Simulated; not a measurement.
The system is HgTe.

```
Hg Te
1.0
    -3.04560    3.04560    1.55941
     3.04560   -3.04560    1.55941
     3.04560    3.04560   -1.55941
Hg Te
1 1
Direct
  0.75000 0.25000 0.50000
  0.00000 0.00000 0.00000
```

Measurements of this composition are mostly on another form, of space group No. 216.

Base run:

* Program: an electronic-structure code
* Functional: r2SCAN
* Potentials or basis: all-electron LAPW, scalar-relativistic
* Cutoff: 207 eV
* Density cutoff: 829 eV
* Basis error allowed: 0.001 eV/atom
* k mesh: 10 × 10 × 10
* Occupations: fermi-dirac, width 0.05 eV
* Spin: no spin polarisation

Its results: pressure -1.1 GPa.

The run is repeated on the same cell with these changes: functional from r2SCAN to LDA. What comes out?

Pressure -4.9 GPa.

Not every run made on this cell is shown here.

Time and hardware: of two timed runs behind this, the shorter needed 24 s of wall time and the longer 4.3 min, on one thread of AMD EPYC 9R45 (Zen 5) or Intel Xeon at 2.5 GHz (Skylake/Cascade Lake). Shared hosts; development build.
